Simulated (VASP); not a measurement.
Crystal: CaGa2.

```
Ga Ca
1.0
     4.23886    0.00000    0.00000
    -2.11943    3.67096    0.00000
     0.00000    0.00000    4.41641
Ga Ca
2 1
Direct
  0.66667 0.33333 0.50000
  0.33333 0.66667 0.50000
  0.00000 0.00000 0.00000
```

The cell comes from a database or a generator and needn't be the stable form of this composition.

| Property | Result |
| --- | --- |
| Program | VASP 6.6.1 |
| Task | single point |
| Functional | PBE |
| Potentials or basis | VASP PAW PBE potentials, release 64 (Ga_d, Ca_sv) |
| Cutoff | 520 eV |
| k mesh | 7 × 7 × 6 |
| Occupations | fermi-dirac, width 0.05 eV |
| Spin | no spin polarisation |

On this cell: pressure 1.5 GPa; largest force under 0.003 eV/Å; band gap on the k mesh none (metal or under the smearing width).

The same run follows on a disturbed copy (atoms moved at random, drawn with an rms of 0.05 Å):

```
Ga Ca
1.0
     4.23886    0.00000    0.00000
    -2.11943    3.67096    0.00000
     0.00000    0.00000    4.41641
Ga Ca
2 1
Direct
  0.66973 0.32777 0.49388
  0.33084 0.67016 0.49730
  0.00730 0.00518 0.99867
```

Question: What does the disturbed cell give?

Answer: The energy (extrapolated to zero smearing) moves by +3.9 meV/atom; pressure 1.6 GPa; largest force 0.387 eV/Å; band gap on the k mesh none (metal or under the smearing width).

Forces on the atoms (eV/Å):
```
Ga  -0.276  0.270  0.022
Ga   0.312 -0.222  0.017
Ca  -0.036 -0.048 -0.039
```

Stress tensor (GPa, compression positive):
```
1.48 0.67 0.01
0.67 2.56 0.00
0.01 0.00 0.64
```

Cost: of two timed runs behind this (PBE single point; inputs of 3 atoms), the shorter needed 58 s of wall time and the longer 5 min, on one MPI rank of Intel Xeon Platinum 8375C (Ice Lake). Launch command: `mpirun -np 1 vasp_std > vasp.out`. The hosts were shared with other jobs.
